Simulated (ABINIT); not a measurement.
Set up this calculation in ABINIT 10.8.3 (patched build), as the native input.

```
Task                : single point
Functional          : PBE
Potentials or basis : PseudoDojo NC SR PBE v0.5 stringent
Cutoff              : 1252 eV
k mesh              : 10 × 10 × 10
Occupations         : fermi-dirac, width 0.05 eV
Spin                : no spin polarisation
```

NaTiO2:

```xyz
4
Lattice="1.5066 0.8698 5.3990 -1.5066 0.8698 5.3990 0.0000 -1.7397 5.3990" Properties=species:S:1:pos:R:3 pbc="T T T"
Ti    0.0000    0.0000    8.0986
Na    0.0000    0.0000    0.0000
O     0.0000    0.0000    3.8257
O     0.0000    0.0000   12.3714
```

The cell comes from a database or a generator and needn't be the stable form of this composition.

The input as run:

run.abi

```
pp_dirpath "./"
pseudos "Ti.upf, Na.upf, O.upf"

acell 3*1.0 Angstrom
rprim
     1.5065914500     0.8698309792     5.3990454898
    -1.5065914500     0.8698309792     5.3990454898
     0.0000000000    -1.7396619584     5.3990454898
ntypat 3
znucl 22 11 8
natom 4
typat 1 2 3 3
xred
     0.5000000000     0.5000000000     0.5000000000
     0.0000000000     0.0000000000     0.0000000000
     0.2361963900     0.2361963900     0.2361963900
     0.7638036100     0.7638036100     0.7638036100

ecut 1251.723767 eV

kptopt 1
ngkpt 10 10 10
nshiftk 1
shiftk 0.0 0.0 0.0

ixc 11

nband 21
occopt 3
tsmear 0.05 eV

nstep 100
tolvrs 1.0e-10

iomode 3
prtwf 0
prteig 0
prtebands 0
enunit 2
prtden 1
prtvha 1
prtvclmb 1
prtpot 1
prtelf 1
```

Potentials or basis: PseudoDojo NC SR PBE v0.5 stringent.

Launch:

```console
$ abinit run.abi > log 2>&1
```

Results of the run:

```
Pressure                                              : 1.7 GPa
Largest force                                         : 0.170 eV/Å
Band gap on the k mesh                                : none (metal or under the smearing width)
Valence electrons inside the program's atomic spheres : Ti 9.50; Na 8.00; O 6.25
```

Caveat: an odd number of electrons without spin polarisation forces a metal; a magnetic or distorted state may lie lower; semilocal functionals often make such compounds metallic where correlation or magnetic order opens a gap, which also shifts bond lengths.

Run time: 20 min on 1 thread of Arm Neoverse V2 (shared host), peak memory 0.33 GiB.
